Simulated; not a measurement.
**Structures of LiPt$_{2}$: which is lowest?**

Plane-wave DFT with scalar-relativistic PAW potentials, cutoff 420 eV, Γ-centred meshes chosen by cell and gap, Gaussian smearing with energies taken to zero width. Every cell was relaxed (cell and atoms) in a run of its own, within the symmetry of its start. Functional: PBE.

Relaxed structures (starts from databases or built by putting these elements on another compound's sites):
A. P6/mmm, 3 atoms in the computed cell, a = 4.432 Å, c = 2.741 Å; sites (symmetry × multiplicity) Li 6/mmm × 1, Pt -6m2 × 2; start: built
B. Fd-3m, 6 atoms in the computed cell, a = 7.439 Å; sites (symmetry × multiplicity) Li -43m × 8, Pt .-3m × 16; start: database
C. I4/mmm, 3 atoms in the computed cell, a = 2.718 Å, c = 11.840 Å; sites (symmetry × multiplicity) Li 4/mmm × 2, Pt 4mm × 4; start: built
D. R-3m, 3 atoms in the computed cell, a = 2.714 Å, c = 20.717 Å; sites (symmetry × multiplicity) Li -3m × 3, Pt 3m × 6; start: built

**Question.** Rank them by energy. Could pressure change the order?

**Answer.**
| structure | group | E − E(lowest) (meV/atom) | V (Å³/atom) | gap on mesh (eV) |
| --- | --- | --- | --- | --- |
| B | Fd-3m | 0.0 | 17.15 | 0.00 |
| D | R-3m | 60 | 14.68 | 0.00 |
| A | P6/mmm | 123 | 15.54 | 0.00 |
| C | I4/mmm | 127 | 14.58 | 0.00 |

B is lowest, 60 meV/atom under D. D is denser by 2.47 Å³/atom, so pressure favours it: ΔE/ΔV, with ΔE in eV and 1 eV/Å³ = 160.2 GPa, gives about 3.9 GPa for equal enthalpy if both cells were rigid, a rough figure since the two compress differently. Other structures may lie lower than all of these, and vibrations aren't counted.

Spin-orbit coupling is left out, which matters for the bands of heavy elements.

Timing: 4 timed runs behind this (PBE cell relaxation; inputs of 3 to 6 atoms) took 44 s to 16 min of wall time each, on one thread of Arm Neoverse V1. Launch command: `dft run input.yaml --threads 1 --pin off --max-ram 2560MiB --backend cpu --events-out ev --progress --plain --runs-dir out`. The hosts were shared with other jobs. The program was a development build.
